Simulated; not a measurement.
A plane-wave DFT run (scalar-relativistic PAW potentials unless the input names others): input and command.

```yaml
crystal:
  lattice:
    - [3.1896689415, 0.0, 0.0]
    - [0.0, 3.8578529359, 0.0]
    - [0.0, 0.0, 7.789892532]
  atoms:
    - { symbol: Cr, position: [0.0, 0.0, 0.1091631013], spin: 3.0 }
    - { symbol: Cr, position: [0.5, 0.5, 0.8908368987], spin: 3.0 }
    - { symbol: Cl, position: [0.0, 0.5, 0.6740119369] }
    - { symbol: Cl, position: [0.5, 0.0, 0.3259880631] }
    - { symbol: O, position: [0.5, 0.0, 0.9469353264] }
    - { symbol: O, position: [0.0, 0.5, 0.0530646736] }
basis:
  ecutwfc: 420
kpoints:
  mp_grid: { grid: [8, 8, 4], kspacing: 0.3 }
hamiltonian:
  xc: pbe
  dispersion: d3bj
  hubbard: { sites: [{ species: Cr, l: d, u_eff: 3.7 }] }
scf:
  occupations: { method: gaussian, width: 0.02 }
  max_iter: 60
output:
  forces: true
  eigenvalues: true
  stress: true
magnetization:
  spin_polarized: true
```

```bash
dft run input.yaml --threads 2 --pin off --max-ram 5120MiB --backend cpu --events-out ev --progress --plain --runs-dir out
```

Q: Will this input run?

A: The program refuses it, because of a mesh typed together with a spacing (kpoints.mp_grid.kspacing: not typed → 0.3). Without that key it is accepted.

Abridged log:
```
Error: invalid value for `kpoints.mp_grid.kspacing`: mutually exclusive with `grid` — set one or the other
```